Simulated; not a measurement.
Structure relaxation of K2OsCl4O2

All numbers below come from DFT PBE, scalar-relativistic, plane waves, PAW. Cutoff 420 eV, Γ-centred k mesh, Gaussian smearing, no spin polarisation in the final step.

The start is a database structure of K2OsCl4O2, space group I4/mmm (No. 139).

```
K Os Cl O
1.0
    -3.49500    3.49500    4.37500
     3.49500   -3.49500    4.37500
     3.49500    3.49500   -4.37500
K Os Cl O
2 1 4 2
Direct
  0.75000 0.25000 0.50000
  0.25000 0.75000 0.50000
  0.00000 0.00000 0.00000
  0.23000 0.23000 0.46000
  0.23000 0.77000 0.00000
  0.77000 0.77000 0.54000
  0.77000 0.23000 0.00000
  0.21200 0.21200 0.00000
  0.78800 0.78800 0.00000
```

Steps on the 4×4×4 mesh (9 atoms). 5 of 5 steps are shown, and the free energy counts from the last. Trial steps that were taken back and renewals of the plane-wave basis can be among the rows.

```tsv
step	ΔF (meV/atom)	V (Å³/atom)	P (GPa)	largest force component (eV/Å)
1	104.4	23.75	1.86	3.350
2	3.5	24.51	0.11	0.607
3	2.1	25.25	0.54	0.490
4	1.6	25.35	0.01	0.014
5	0.0	25.35	0.11	0.014
```

A final relaxation ran on a 6×6×6 mesh. The relaxed crystal, I4/mmm (No. 139):

```cif
data_structure
_symmetry_space_group_name_H-M 'I4/mmm'
_symmetry_Int_Tables_number 139
_cell_length_a 7.1973
_cell_length_b 7.1973
_cell_length_c 8.8797
_cell_angle_alpha 90.000
_cell_angle_beta 90.000
_cell_angle_gamma 90.000
_cell_volume 459.98
loop_
_atom_site_label
_atom_site_type_symbol
_atom_site_symmetry_multiplicity
_atom_site_Wyckoff_symbol
_atom_site_fract_x
_atom_site_fract_y
_atom_site_fract_z
_atom_site_occupancy
K1 K 4 d 0.00000 0.50000 0.25000 1
Os1 Os 2 a 0.00000 0.00000 0.00000 1
Cl1 Cl 8 h 0.23732 0.23732 0.00000 1
O1 O 4 e 0.00000 0.00000 0.19667 1
```

| Property | Result |
| --- | --- |
| Volume per atom | 25.55 Å³ |
| Density | 3.19 g/cm³ |
| Energy over the elements | -1.329 eV/atom |
| Gap on the 6×6×6 mesh | 1.75 eV |

Formation energies are uncorrected and refer to the elements' standard structures at the same level (Cl₂, O₂ as molecules).

The final run used a 6×6×6 mesh on its 9-atom cell and 0.02 eV smearing. Spin–orbit coupling is left out.

Symmetry constrained the relaxation, so the result can be a saddle point.

Cost: 3 runs of about 4.5 core-minutes in all, on Arm Neoverse N1 (shared hosts).